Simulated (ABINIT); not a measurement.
# TaC (Fm-3m) in ABINIT: a series of runs

The runs below take TaC through equation of state, band structure, with rPW86PBE, PBE.

Everything below comes from runs of ABINIT 10.8.3 (patched build). Logs are shortened: lines on timing, memory, paths and dates and some standing lists are left out, and cuts for length are marked. The log counts tension as positive stress, the text compression.

### Step 1. The structure

Symmetry: Fm-3m, No. 225, cubic system. The conventional cell has a = 4.446 Å, b = 4.446 Å, c = 4.446 Å, α = 90.00°, β = 90.00°, γ = 90.00°. Ta (site symmetry m-3m) has 6 C at 2.22 Å as nearest neighbours. Around C (site symmetry m-3m) lie 6 Ta at 2.22 Å.

### Step 2. Equation of state, rPW86PBE

The input, run.abi:

```
ndtset 7
getwfk -1
scalecart1 3*0.9795861087
scalecart2 3*0.9864848297
scalecart3 3*0.9932883884
scalecart4 3*1.0000000000
scalecart5 3*1.0066227096
scalecart6 3*1.0131594038
scalecart7 3*1.0196128224

pp_dirpath "./"
pseudos "Ta.GGA_PBE-JTH.xml, C.GGA_PBE-JTH.xml"

acell 3*1.0 Angstrom
rprim
     0.0000000000     2.2230000000     2.2230000000
     2.2230000000     0.0000000000     2.2230000000
     2.2230000000     2.2230000000     0.0000000000
ntypat 2
znucl 73 6
natom 2
typat 1 2
xred
     0.0000000000     0.0000000000     0.0000000000
     0.5000000000     0.5000000000     0.5000000000

ecut 19.0
pawecutdg 38.0

kptopt 1
ngkpt 10 10 10
nshiftk 1
shiftk 0.0 0.0 0.0

ixc -144130

nband 13
occopt 3
tsmear 0.05 eV

nstep 100
tolvrs 1.0e-9

iomode 3
prtwf 1
prtden 0
prteig 0
prtebands 0
enunit 1
```

Potentials or basis: JTH PAW PBE v2.0.

Started as:

```console
$ abinit run.abi > log 2>&1
```

run.abo:

```text
.Version 10.8.3 of ABINIT
 DATASET    1 : space group Fm -3 m (#225); Bravais cF (face-center cubic)
================================================================================
 Values of the parameters that define the memory need for DATASET  1.
     intxc =       0    ionmov =       0      iscf =      17    lmnmax =      18
     lnmax =       6     mgfft =      24  mpssoang =       3    mqgrid =    3001
     natom =       2  nloc_mem =       2    nspden =       1   nspinor =       1
    nsppol =       1      nsym =      48    n1xccc =       1    ntypat =       2
    occopt =       3   xclevel =       2
       mpw =         564          nfft =       13824          nkpt =          47
 PAW method is used; the additional fine FFT grid is defined by:
   mgfftf=        36    nfftf =     46656
================================================================================
================================================================================
[... 71 lines left out ...]
 DATASET    7 : space group Fm -3 m (#225); Bravais cF (face-center cubic)
================================================================================
 Values of the parameters that define the memory need for DATASET  7.
     intxc =       0    ionmov =       0      iscf =      17    lmnmax =      18
     lnmax =       6     mgfft =      24  mpssoang =       3    mqgrid =    3001
     natom =       2  nloc_mem =       2    nspden =       1   nspinor =       1
    nsppol =       1      nsym =      48    n1xccc =       1    ntypat =       2
    occopt =       3   xclevel =       2
       mpw =         635          nfft =       13824          nkpt =          47
 PAW method is used; the additional fine FFT grid is defined by:
   mgfftf=        36    nfftf =     46656
================================================================================
================================================================================

--------------------------------------------------------------------------------
------------- Echo of variables that govern the present computation ------------
--------------------------------------------------------------------------------
 -outvars: echo values of preprocessed input variables --------
            acell      1.8897261259E+00  1.8897261259E+00  1.8897261259E+00 Bohr
              amu      1.80947900E+02  1.20110000E+01
             ecut      1.90000000E+01 Hartree
           enunit           1
           getwfk          -1
              ixc     -144130
           jdtset        1    2    3    4    5    6    7
         kptrlatt       10    0    0      0   10    0      0    0   10
          kptrlen1     5.81963766E+01
          kptrlen2     5.86062238E+01
          kptrlen3     5.90104174E+01
          kptrlen4     5.94091485E+01
          kptrlen5     5.98025981E+01
          kptrlen6     6.01909375E+01
          kptrlen7     6.05743296E+01
            natom           2
            nband          13
           ndtset           7
            ngfft          24      24      24
          ngfftdg          36      36      36
             nkpt          47
            nstep         100
             nsym          48
           ntypat           2
           occopt           3
        pawecutdg      3.80000000E+01 Hartree
         pawxcdev           0
           prtden           0
        prtebands           0
           prteig           0
            rprim1     0.0000000000E+00  2.1776199196E+00  2.1776199196E+00
                       2.1776199196E+00  0.0000000000E+00  2.1776199196E+00
                       2.1776199196E+00  2.1776199196E+00  0.0000000000E+00
            rprim2     0.0000000000E+00  2.1929557764E+00  2.1929557764E+00
                       2.1929557764E+00  0.0000000000E+00  2.1929557764E+00
                       2.1929557764E+00  2.1929557764E+00  0.0000000000E+00
            rprim3     0.0000000000E+00  2.2080800874E+00  2.2080800874E+00
                       2.2080800874E+00  0.0000000000E+00  2.2080800874E+00
                       2.2080800874E+00  2.2080800874E+00  0.0000000000E+00
            rprim4     0.0000000000E+00  2.2230000000E+00  2.2230000000E+00
                       2.2230000000E+00  0.0000000000E+00  2.2230000000E+00
                       2.2230000000E+00  2.2230000000E+00  0.0000000000E+00
            rprim5     0.0000000000E+00  2.2377222834E+00  2.2377222834E+00
                       2.2377222834E+00  0.0000000000E+00  2.2377222834E+00
                       2.2377222834E+00  2.2377222834E+00  0.0000000000E+00
            rprim6     0.0000000000E+00  2.2522533546E+00  2.2522533546E+00
                       2.2522533546E+00  0.0000000000E+00  2.2522533546E+00
                       2.2522533546E+00  2.2522533546E+00  0.0000000000E+00
            rprim7     0.0000000000E+00  2.2665993042E+00  2.2665993042E+00
[... 14 lines left out ...]
                       2.2230000000E+00  2.2230000000E+00  2.2230000000E+00
           xangst5     0.0000000000E+00  0.0000000000E+00  0.0000000000E+00
                       2.2377222834E+00  2.2377222834E+00  2.2377222834E+00
           xangst6     0.0000000000E+00  0.0000000000E+00  0.0000000000E+00
                       2.2522533546E+00  2.2522533546E+00  2.2522533546E+00
           xangst7     0.0000000000E+00  0.0000000000E+00  0.0000000000E+00
                       2.2665993042E+00  2.2665993042E+00  2.2665993042E+00
            xcart1     0.0000000000E+00  0.0000000000E+00  0.0000000000E+00
                       4.1151052544E+00  4.1151052544E+00  4.1151052544E+00
            xcart2     0.0000000000E+00  0.0000000000E+00  0.0000000000E+00
                       4.1440858237E+00  4.1440858237E+00  4.1440858237E+00
            xcart3     0.0000000000E+00  0.0000000000E+00  0.0000000000E+00
                       4.1726666293E+00  4.1726666293E+00  4.1726666293E+00
            xcart4     0.0000000000E+00  0.0000000000E+00  0.0000000000E+00
                       4.2008611779E+00  4.2008611779E+00  4.2008611779E+00
            xcart5     0.0000000000E+00  0.0000000000E+00  0.0000000000E+00
                       4.2286822615E+00  4.2286822615E+00  4.2286822615E+00
            xcart6     0.0000000000E+00  0.0000000000E+00  0.0000000000E+00
                       4.2561420064E+00  4.2561420064E+00  4.2561420064E+00
            xcart7     0.0000000000E+00  0.0000000000E+00  0.0000000000E+00
                       4.2832519221E+00  4.2832519221E+00  4.2832519221E+00
             xred      0.0000000000E+00  0.0000000000E+00  0.0000000000E+00
                       5.0000000000E-01  5.0000000000E-01  5.0000000000E-01
            znucl       73.00000    6.00000

================================================================================

 chkinp: Checking input parameters for consistency, jdtset=   1.

 chkinp: Checking input parameters for consistency, jdtset=   2.
[... 36 lines left out ...]
 getcut: wavevector=  0.0000  0.0000  0.0000  ngfft=  36  36  36
         ecut(hartree)=     38.000   => boxcut(ratio)=   2.22920

 getcut : COMMENT -
  Note that boxcut > 2.2 ; recall that boxcut=Gcut(box)/Gcut(sphere) = 2
  is sufficient for exact treatment of convolution.
  Such a large boxcut is a waste : you could raise ecut
  e.g. ecut=   47.208790 Hartrees makes boxcut=2

--- Pseudopotential description ------------------------------------------------
- pspini: atom type   1  psp file is ./Ta.GGA_PBE-JTH.xml
 Pseudopotential format is: paw10
 basis_size (lnmax)=  6 (lmn_size= 18), orbitals=   0   0   1   1   2   2
 Spheres core radius: rc_sph= 2.41973345
 Shapefunction is SIN type: shapef(r)=[sin(pi*r/rshp)/(pi*r/rshp)]**2
 Radius for shape functions =  2.11065461
 Compensation charge density is not taken into account in XC energy/potential

- pspini: atom type   2  psp file is ./C.GGA_PBE-JTH.xml
 Pseudopotential format is: paw10
 basis_size (lnmax)=  4 (lmn_size=  8), orbitals=   0   0   1   1
 Spheres core radius: rc_sph= 1.50736703
 Shapefunction is SIN type: shapef(r)=[sin(pi*r/rshp)/(pi*r/rshp)]**2
 Radius for shape functions =  1.30052589
 Compensation charge density is not taken into account in XC energy/potential

   1.38181789E+03                                ecore*ucvol(ha*bohr**3)
--------------------------------------------------------------------------------

[... 175 lines left out ...]
 getcut: wavevector=  0.0000  0.0000  0.0000  ngfft=  36  36  36
         ecut(hartree)=     38.000   => boxcut(ratio)=   2.21361

 getcut : COMMENT -
  Note that boxcut > 2.2 ; recall that boxcut=Gcut(box)/Gcut(sphere) = 2
  is sufficient for exact treatment of convolution.
  Such a large boxcut is a waste : you could raise ecut
  e.g. ecut=   46.550814 Hartrees makes boxcut=2

--------------------------------------------------------------------------------

-inwffil : will read wavefunctions from disk file runo_DS1_WFK.nc

================================================================================
[... 1011 lines left out ...]
-Cartesian components of stress tensor (GPa)         [Pressure= -2.8714E+00 GPa]
- sigma(1 1)=  2.87143596E+00  sigma(3 2)=  0.00000000E+00
- sigma(2 2)=  2.87143596E+00  sigma(3 1)=  0.00000000E+00
- sigma(3 3)=  2.87143596E+00  sigma(2 1)=  0.00000000E+00

== END DATASET(S) ==============================================================
================================================================================

 -outvars: echo values of variables after computation  --------
            acell      1.8897261259E+00  1.8897261259E+00  1.8897261259E+00 Bohr
           etotal1    -6.4743584499E+01
           etotal2    -6.4747327425E+01
           etotal3    -6.4750140853E+01
           etotal4    -6.4752135400E+01
           etotal5    -6.4753412599E+01
           etotal6    -6.4754021748E+01
           etotal7    -6.4754018779E+01
            fcart1    -0.0000000000E+00 -0.0000000000E+00 -0.0000000000E+00
                      -0.0000000000E+00 -0.0000000000E+00 -0.0000000000E+00
            fcart2    -0.0000000000E+00 -0.0000000000E+00 -0.0000000000E+00
                      -0.0000000000E+00 -0.0000000000E+00 -0.0000000000E+00
            fcart3    -0.0000000000E+00 -0.0000000000E+00 -0.0000000000E+00
                      -0.0000000000E+00 -0.0000000000E+00 -0.0000000000E+00
            fcart4    -0.0000000000E+00 -0.0000000000E+00 -0.0000000000E+00
                      -0.0000000000E+00 -0.0000000000E+00 -0.0000000000E+00
            fcart5    -0.0000000000E+00 -0.0000000000E+00 -0.0000000000E+00
                      -0.0000000000E+00 -0.0000000000E+00 -0.0000000000E+00
[... 38 lines left out ...]
                       0.0000000000E+00  0.0000000000E+00  0.0000000000E+00
           xangst1     0.0000000000E+00  0.0000000000E+00  0.0000000000E+00
                       2.1776199196E+00  2.1776199196E+00  2.1776199196E+00
           xangst2     0.0000000000E+00  0.0000000000E+00  0.0000000000E+00
                       2.1929557764E+00  2.1929557764E+00  2.1929557764E+00
           xangst3     0.0000000000E+00  0.0000000000E+00  0.0000000000E+00
                       2.2080800874E+00  2.2080800874E+00  2.2080800874E+00
           xangst4     0.0000000000E+00  0.0000000000E+00  0.0000000000E+00
                       2.2230000000E+00  2.2230000000E+00  2.2230000000E+00
           xangst5     0.0000000000E+00  0.0000000000E+00  0.0000000000E+00
                       2.2377222834E+00  2.2377222834E+00  2.2377222834E+00
           xangst6     0.0000000000E+00  0.0000000000E+00  0.0000000000E+00
                       2.2522533546E+00  2.2522533546E+00  2.2522533546E+00
           xangst7     0.0000000000E+00  0.0000000000E+00  0.0000000000E+00
                       2.2665993042E+00  2.2665993042E+00  2.2665993042E+00
             xred      0.0000000000E+00  0.0000000000E+00  0.0000000000E+00
                       5.0000000000E-01  5.0000000000E-01  5.0000000000E-01
 Calculation completed.
```

It took 2.3 min on 1 thread of Intel Xeon Platinum 8259CL at 2.50GHz (Skylake/Cascade Lake), shared host; peak memory 0.13 GiB.

Results:

| Property | Result |
| --- | --- |
| Equilibrium volume | 11.54 Å³/atom |
| Bulk modulus | 294 GPa |
| Pressure derivative of the bulk modulus | 4.5 (rough: it moves with the points fitted) |

Energy against volume, from the lowest point:
```csv
volume (Å³/atom),energy (meV/atom)
10.326,142.01
10.546,91.08
10.766,52.80
10.985,25.67
11.205,8.29
11.425,0.00
11.645,0.04
```

Caveat: pressures at fixed basis lie under the slope of the energies; the PAW data sets were made with another functional, which shifts forces and pressure a little. The run has no spin-orbit coupling, so splittings on Ta are missing.

### Step 3. Band structure, PBE

The input, run.abi:

```
# Datasets: ground state, then fixed potential
ndtset 2

# Pseudopotentials
pp_dirpath "./"
pseudos "Ta.GGA_PBE-JTH.xml, C.GGA_PBE-JTH.xml"

# Structure
acell 3.1437967492 3.1437967492 3.1437967492 Angstrom
rprim
     0.0000000000     0.7071067812     0.7071067812
     0.7071067812     0.0000000000     0.7071067812
     0.7071067812     0.7071067812     0.0000000000
ntypat 2
znucl 73 6
natom 2
typat 1 2
xred
     0.0000000000     0.0000000000     0.0000000000
     0.5000000000     0.5000000000     0.5000000000

# Plane-wave basis
ecut 517.016339 eV
pawecutdg 38.0

# Exchange and correlation
ixc 11

# Bands and occupations
occopt 3
tsmear 0.05 eV

# SCF cycle
nstep 100

# Output
iomode 3
prtwf 0
prteig 0
prtebands 0
enunit 1
prtden1 1

# Dataset 1
kptopt1 1
ngkpt1 10 10 10
nshiftk1 1
shiftk1 0.0 0.0 0.0
nband1 13
tolvrs1 1.0e-9

# Dataset 2: bands along G-X-W-K-G-L-U-W-L-K
iscf2 -2
getden2 1
nband2 19
nbdbuf2 4
tolwfr2 1.0e-11
kptopt2 -9
ndivsm2 8
prteig2 1
kptbounds2
     0.0000000000     0.0000000000     0.0000000000
     0.5000000000     0.0000000000     0.5000000000
     0.5000000000     0.2500000000     0.7500000000
     0.3750000000     0.3750000000     0.7500000000
     0.0000000000     0.0000000000     0.0000000000
     0.5000000000     0.5000000000     0.5000000000
     0.6250000000     0.2500000000     0.6250000000
     0.5000000000     0.2500000000     0.7500000000
     0.5000000000     0.5000000000     0.5000000000
     0.3750000000     0.3750000000     0.7500000000
```

Potentials or basis: JTH PAW PBE v2.0.

Started as:

```console
$ abinit run.abi > log 2>&1
```

run.abo:

```text
.Version 10.8.3 of ABINIT
 DATASET    1 : space group Fm -3 m (#225); Bravais cF (face-center cubic)
================================================================================
 Values of the parameters that define the memory need for DATASET  1.
     intxc =       0    ionmov =       0      iscf =      17    lmnmax =      18
     lnmax =       6     mgfft =      24  mpssoang =       3    mqgrid =    3001
     natom =       2  nloc_mem =       2    nspden =       1   nspinor =       1
    nsppol =       1      nsym =      48    n1xccc =       1    ntypat =       2
    occopt =       3   xclevel =       2
       mpw =         600          nfft =       13824          nkpt =          47
 PAW method is used; the additional fine FFT grid is defined by:
   mgfftf=        36    nfftf =     46656
================================================================================
================================================================================

 DATASET    2 : space group Fm -3 m (#225); Bravais cF (face-center cubic)
================================================================================
 Values of the parameters that define the memory need for DATASET  2.
     intxc =       0    ionmov =       0      iscf =      -2    lmnmax =      18
     lnmax =       6     mgfft =      24  mpssoang =       3    mqgrid =    3001
     natom =       2  nloc_mem =       2    nspden =       1   nspinor =       1
    nsppol =       1      nsym =      48    n1xccc =       1    ntypat =       2
    occopt =       3   xclevel =       2
       mpw =         604          nfft =       13824          nkpt =         139
 PAW method is used; the additional fine FFT grid is defined by:
   mgfftf=        36    nfftf =     46656
[... 2010 lines left out ...]
  21.68592   25.81030   26.83255
 kpt# 137, nband= 19, wtk=  1.00000, kpt=  0.3929  0.3929  0.7143 (reduced coord)
 -63.76665  -30.59406  -30.47343  -30.23429   -6.76754   -1.39057    0.01364    0.80200
   4.87461    7.95830    8.86674   11.44291   12.07726   15.77636   17.11166   18.87271
  22.23096   25.31417   26.72100
 kpt# 138, nband= 19, wtk=  1.00000, kpt=  0.3839  0.3839  0.7321 (reduced coord)
 -63.76581  -30.58823  -30.48380  -30.24394   -6.87973   -1.14826    0.04356    0.96821
   4.60924    8.06478    8.96983   11.36468   11.71240   15.73472   17.12576   19.03977
  22.69649   24.93103   26.63543
 kpt# 139, nband= 19, wtk=  1.00000, kpt=  0.3750  0.3750  0.7500 (reduced coord)
 -63.76527  -30.59783  -30.47428  -30.25242   -6.97988   -0.94426    0.07145    1.13148
   4.37121    8.18569    9.02589   11.33836   11.40608   15.53652   17.11734   19.34586
  22.93910   24.81194   26.55846

== END DATASET(S) ==============================================================
================================================================================

 -outvars: echo values of variables after computation  --------
            acell      5.9409148515E+00  5.9409148515E+00  5.9409148515E+00 Bohr
           etotal1    -6.4761506355E+01
            fcart1    -0.0000000000E+00 -0.0000000000E+00 -0.0000000000E+00
                      -0.0000000000E+00 -0.0000000000E+00 -0.0000000000E+00
            rprim      0.0000000000E+00  7.0710678120E-01  7.0710678120E-01
                       7.0710678120E-01  0.0000000000E+00  7.0710678120E-01
                       7.0710678120E-01  7.0710678120E-01  0.0000000000E+00
           strten1    -2.2444389203E-04 -2.2444389203E-04 -2.2444389203E-04
                       0.0000000000E+00  0.0000000000E+00  0.0000000000E+00
           xangst      0.0000000000E+00  0.0000000000E+00  0.0000000000E+00
                       2.2230000001E+00  2.2230000001E+00  2.2230000001E+00
             xred      0.0000000000E+00  0.0000000000E+00  0.0000000000E+00
                       5.0000000000E-01  5.0000000000E-01  5.0000000000E-01
 Calculation completed.
```

Wall time 50 s (1 thread of Intel Xeon Platinum 8259CL at 2.50GHz (Skylake/Cascade Lake), shared host); peak memory 0.12 GiB.

What came out:

* Free energy: -1762.2504 eV
* Pressure: 6.6 GPa
* Band gap on the k mesh: none (metal or under the smearing width)
* Valence electrons inside the program's atomic spheres: Ta 10.71; C 2.50

Levels at the corners of the path, in eV from the Fermi level:
```
point  band 5  band 6  band 7  band 8  band 9  band 10  band 11  band 12
    Γ  -14.81   -1.29   -1.29   -1.29   -0.45    -0.45    -0.45     0.72
    X  -12.71   -4.59   -4.54   -1.73   -1.73     2.70     4.20     4.20
    W  -11.81   -5.27   -4.97   -4.97    1.68     1.68     4.21     5.08
    K  -11.92   -5.89   -4.87   -3.81   -0.57     3.24     4.09     6.40
    Γ  -14.81   -1.29   -1.29   -1.29   -0.45    -0.45    -0.45     0.72
    L  -10.35   -8.73   -5.46   -5.46    2.81     2.81     3.80     5.44
    U  -11.92   -5.89   -4.87   -3.81   -0.57     3.24     4.09     6.40
    W  -11.81   -5.27   -4.97   -4.97    1.68     1.68     4.21     5.08
    L  -10.35   -8.73   -5.46   -5.46    2.81     2.81     3.80     5.44
    K  -11.92   -5.89   -4.87   -3.81   -0.57     3.24     4.09     6.40
```

Caveat: spin-orbit coupling is left out, which moves the levels of the heavy elements.
